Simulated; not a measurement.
# How far is PAW off for NiBr$_{2}$?

```yaml
crystal:
  lattice:
    - [1.85750, 1.07243, 6.10000]
    - [-1.85750, 1.07243, 6.10000]
    - [0.00000, -2.14486, 6.10000]
  atoms:
    - { symbol: Ni, position: [0.00000, 0.00000, 0.00000] }
    - { symbol: Br, position: [0.25500, 0.25500, 0.25500] }
    - { symbol: Br, position: [0.74500, 0.74500, 0.74500] }
```

Atom numbers follow the list: Ni1, Br2, Br3.

The cell is COD entry 1010054, as deposited and not checked against the literature; nothing was relaxed. It is an old determination, and later ones may differ.

Other magnetic orders may lie lower; this is the state that the run reached.

Levels of theory: DFT, PBE, PAW with the program's default frozen-core files, scalar-relativistic; DFT, PBE, all-electron PAW with datasets made for the crystal, scalar-relativistic; DFT, PBE, all-electron LAPW, scalar-relativistic.

For PAW: a Γ-centred 12×12×12 k mesh, Fermi–Dirac smearing of 0.05 eV, cutoff 420 eV, spin-polarised from start moments Ni1 1.5 μB. The crystal-made all-electron datasets (AE datasets) take a cutoff of 240 eV at this cell. LAPW targets a basis error of 1 meV/atom. The runs share mesh, smearing and spin set-up. Plane-wave (PAW) pressures include the program's estimate of the Pulay term.

Stress and pressure are positive in compression.

Levels count from the top of the valence band.

```csv
quantity,PAW,AE datasets,LAPW
pressure (GPa),-0.99,-0.97,-0.97
stress xx (GPa),-1.18,-1.17,-1.16
stress zz (GPa),-0.61,-0.57,-0.57
"force on Br2, z (eV/Å)",0.381,0.376,0.377
band gap (eV),0.713,0.742,0.742
moment of the cell (μB),2.000,2.000,2.000
highest filled spin-up level at Γ (eV),-0.087,-0.088,-0.088
lowest empty spin-up level at Γ (eV),3.638,3.651,3.651
highest filled spin-up level at H2 (eV),-0.593,-0.597,-0.596
lowest empty spin-up level at H2 (eV),5.125,5.136,5.136
highest filled spin-up level at S2 (eV),-0.612,-0.615,-0.615
lowest empty spin-up level at S2 (eV),5.143,5.154,5.154
```

PAW's pressure differs from the LAPW value by -0.02 GPa.

Cost: 3 timed runs behind this (inputs of 3 atoms) took 52 s to 3 min of wall time each, on one thread (processor not recorded). The program was a development build.
